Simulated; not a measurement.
Input and command of a calculation (plane waves; scalar-relativistic PAW potentials unless the input names others):

```yaml
crystal:
  lattice:
    - [3.7817895486, 0.0, -0.0277999322]
    - [0.0, 3.8019272344, 0.0]
    - [-1.8365652194, 0.0, 6.615080438]
  atoms:
    - { symbol: Ta, position: [0.646365686, 0.0, 0.7921547345] }
    - { symbol: Ta, position: [0.353634314, 0.0, 0.2078452655] }
    - { symbol: O, position: [0.650545214, 0.5, 0.7990690524] }
    - { symbol: O, position: [0.349454786, 0.5, 0.2009309476] }
    - { symbol: O, position: [0.1855020193, 0.0, 0.8702948231] }
    - { symbol: O, position: [0.8144979807, 0.0, 0.1297051769] }
    - { symbol: O, position: [0.5, 0.0, 0.5] }
  symmetry: { detect: false }
kpoints:
  mp_grid: { grid: [8, 8, 4] }
hamiltonian:
  xc: rpbe
scf:
  occupations: { method: gaussian, width: 0.05 }
output:
  forces: true
  eigenvalues: true
  stress: true
```

```bash
dft run input.yaml --threads 2 --pin off --max-ram 5120MiB --backend cpu --events-out ev --progress --plain --runs-dir out
```

Abridged log:
```
Pseudopotentials: kind: paw
Pseudopotential: Ta, paw, valence charge 13, recommended cutoff 420 eV (normal)
Pseudopotential: O, paw, valence charge 6, recommended cutoff 420 eV (normal)
Functional definition: RPBE
Crystal: 7 atoms, lattice volume = 94.918 Å³
Basis set: ecut = 420 eV, 1837 PW (Γ), exchange–correlation on 54×54×96 points (8 copies of the dense FFT grid, shifted against one another)
Bands: 35, of which v1, the nominal top of the filled ones, is band 28 counted from 1 (27 counted from 0)
Symmetry: 1 space group operations
k-points: 132 of 256 (time reversal used)
Initial density: superposition of atomic densities (neutral atoms: chi_scale 0, normalization atom), corrected by the library's trained network
Initial wavefunctions: pseudopotential atomic-orbital guess
Functional: x = rpbe, c = pbe(β = 0.06672455)
SCF iter   1: F=—  HF=-22742.880893 eV  |F-HF|=—  |Δ(HF+E_count)|=         —  Δρ=4.92e-3  dr2=1.87e-2  ethr=1.77e-3  ⟨swp⟩=6.0  Hψ=19371  notcnv=0
SCF iter   2: F=—  HF=-22742.879698 eV  |F-HF|=—  |Δ(HF+E_count)|=   1.20e-3  Δρ=2.39e-3  dr2=2.68e-3  ethr=3.34e-5  ⟨swp⟩=2.0  Hψ=8500  notcnv=0  defer=98
SCF iter   3: F=—  HF=-22742.880292 eV  |F-HF|=—  |Δ(HF+E_count)|=   5.93e-4  Δρ=1.20e-3  dr2=1.01e-3  ethr=4.78e-6  ⟨swp⟩=2.0  Hψ=6009  notcnv=0  defer=17
automatic band count: iteration 3 solves 34 bands in place of 35: the levels show a gap, and the empty bands left out lie too high to hold charge; the band table lists the bands solved (type scf.n_extra_bands for more)
SCF iter   4: F=—  HF=-22742.880636 eV  |F-HF|=—  |Δ(HF+E_count)|=   3.45e-4  Δρ=2.75e-4  dr2=7.22e-5  ethr=1.80e-6  ⟨swp⟩=2.3  Hψ=7146  notcnv=0  defer=17
SCF iter   5: F=—  HF=-22742.879586 eV  |F-HF|=—  |Δ(HF+E_count)|=   1.05e-3  Δρ=1.56e-4  dr2=2.29e-5  ethr=1.29e-7  ⟨swp⟩=2.0  Hψ=7090  notcnv=0  defer=17
SCF iter   6: F=—  HF=-22742.879591 eV  |F-HF|=—  |Δ(HF+E_count)|=   4.83e-6  Δρ=5.45e-5  dr2=3.06e-6  ethr=4.10e-8  ⟨swp⟩=2.0  Hψ=6294  notcnv=0  defer=17
SCF iter   7: F=—  HF=-22742.879592 eV  |F-HF|=—  |Δ(HF+E_count)|=   8.88e-7  Δρ=2.37e-5  dr2=4.60e-7  ethr=5.47e-9  ⟨swp⟩=2.0  Hψ=6999  notcnv=0  defer=17
SCF iter   8: F=-22742.879592 eV  HF=-22742.879592 eV  |F-HF|=1.37e-8  |Δ(HF+E_count)|=   6.75e-8  Δρ=7.31e-6  dr2=4.44e-8  ethr=1.79e-10  ⟨swp⟩=6.5  Hψ=17957  notcnv=0
SCF 1 converged in 8 iterations: F = -22742.879592 eV  dr2 = 4.44e-8
SCF converged after 8 iterations
Free energy (F): -22742.879592 eV
Harris-Foulkes:  -22742.879592 eV  (|F-HF|=1.37e-8)
Internal energy: -22742.879592 eV  (E = F + TS)
E sigma→0 (E₀):  -22742.879592 eV
Fermi energy:    8.670478 eV
--- Forces (eV/Å), atoms counted from 1 ---
  atom   1  Ta    -0.01399606    -0.00000024    -1.18809067
  atom   2  Ta     0.01399602     0.00000000     1.18809082
  atom   3  O      0.00252876     0.00000019     0.06222810
  atom   4  O     -0.00252900    -0.00000007    -0.06222840
  atom   5  O     -0.00211781     0.00000012     0.27096178
  atom   6  O      0.00211784     0.00000015    -0.27096159
  atom   7  O     -0.00000015    -0.00000031    -0.00000056
--- Stress (GPa, compression-positive) ---
       15.305551       0.000000      -0.068903
        0.000000      21.701867       0.000000
       -0.068903       0.000000       3.911036
  P = ⅓ Tr σ = 13.6395 GPa (136.395 kbar)
```

Apart from outputs and empty bands, the input differs from a reference run on usual settings in crystal.symmetry: not typed → {"detect": false}; hamiltonian.xc: "pbesol" → "rpbe"; basis.ecutwfc: 420 → not typed. The reference, at the same geometry (not necessarily relaxed), gave pressure 4.42 GPa, largest force 1.044 eV/Å, gap on the mesh 2.28 eV. This run converged in 8 SCF iterations (reference: 9) with a total energy on another zero, pressure 13.64 GPa, largest force 1.188 eV/Å, gap on the mesh 2.43 eV.

Time: 6 s on 2 threads of AMD EPYC 9R45 96-Core Processor (Zen 5), on a shared host, peak memory 0.62 GiB.